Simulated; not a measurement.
CdI2: the effect of functional

The system is CdI2.

```
CELL_PARAMETERS angstrom
4.15736 0.00000 0.00000
-2.07868 3.60038 0.00000
0.00000 0.00000 6.71898
ATOMIC_POSITIONS crystal
I 0.66667 0.33333 0.75080
I 0.33333 0.66667 0.24920
Cd 0.00000 0.00000 0.00000
```

The cell isn't the ideal one: volume scaled by 0.94.

Alike in all runs:

| Property | Result |
| --- | --- |
| Program | unnamed code |
| Task | single point |
| Potentials or basis | built-in PAW |
| k mesh | 7 × 7 × 4 |
| Occupations | fermi-dirac, width 0.05 eV |
| Spin | no spin polarisation |

| functional | cutoff | gap on the mesh (eV) | pressure (GPa) | largest force (eV/Å) |
| --- | --- | --- | --- | --- |
| LDA | 420 eV (not typed: the program's choice for these potentials) | 2.28 | 0.4 | 0.13 |
| PBEsol | 420 eV (not typed: the program's choice for these potentials) | ? | ? | ? |
| r2SCAN | 500 eV (not typed: the program's choice for these potentials) | 2.92 | 3.9 | 0.45 |

Problem. What does the run with functional PBEsol give?

Solution. gap on the mesh 2.38 eV; pressure 2.0 GPa; largest force 0.28 eV/Å.

Caveats: odd divisions of the mesh miss points on the zone boundary, where band edges often lie, so the gap on the mesh can be too wide; spin-orbit coupling is left out, which moves the levels of the heavy elements; the PAW data sets come from PBE, with cores solved anew for the run's functional, which leaves a small shift of forces and pressure; this functional lacks dispersion, which binds the layers, so the pressure and a relaxed spacing across them are unreliable (some runs).

A k mesh can miss the band edges.

Runs at the PBE level aren't shown here.

Wall time of the runs with 3 atoms in the input: PBEsol single point, 4.2 s; LDA single point, 4.6 s; r2SCAN single point, 6.6 s. They ran on 2 threads of Intel Xeon at 2.7 GHz. Launch command: `dft run input.yaml --threads 2 --pin off --max-ram 5632MiB --backend cpu --events-out ev --progress --plain --runs-dir out`. This isn't a like-for-like benchmark. The hosts were shared, and the program was a development build.
